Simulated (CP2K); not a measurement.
Runs of CP2K 2026.2 on NiS. It takes space group P6_3/mmc (No. 194, hexagonal). The conventional cell has a = 3.425 Å, b = 3.425 Å, c = 5.340 Å, α = 90.00°, β = 90.00°, γ = 120.00°. Around Ni (site symmetry -3m) lie 6 S at 2.39 Å and 2 Ni at 2.67 Å. Around S (site symmetry -6m2) lie 6 Ni at 2.39 Å. 

| level | cutoff of the non-local correlation (Ry) | pressure (GPa) | moment (μB) |
| --- | --- | --- | --- |
| RPBE | - | (b) | 0.00 |
| rev-vdW-DF2 | 300 | -3.0 | 0.00 |
| OLYP | - | -1.7 | 0.00 |
| PBEsol | - | -7.8 | 0.00 |
| LDA | - | (a) | 0.00 |

Alike in all rows: task single point; potentials or basis GTH_POTENTIALS Ni GTH-PBE-q18; POTENTIAL_UZH S GTH-PBE-q6; TZVP-MOLOPT-SR-GTH, TZVP-MOLOPT-PBE-GTH basis; spin collinear, ferromagnetic start; cell as given; k mesh 9 × 9 × 5; smearing fermi-dirac 0.05 eV.

Task: Estimate the missing entries.

Result: (a) -11.4; (b) 2.2.

Caveats: the potentials were made for another functional, which shifts forces and pressure; the basis of atomic orbitals isn't converged, which shifts pressures, moduli and gaps.

Runs at the PBE level aren't shown here.

Wall times with 4 atoms in the input: LDA single point, 97 s; PBEsol single point, 1.8 min; rev-vdW-DF2 single point, 1.9 min; OLYP single point, 2 min; RPBE single point, 2.2 min. They ran on one thread of Arm Neoverse V2. The times give a sense of scale, and aren't a controlled comparison. The hosts were shared, so the times are rough.
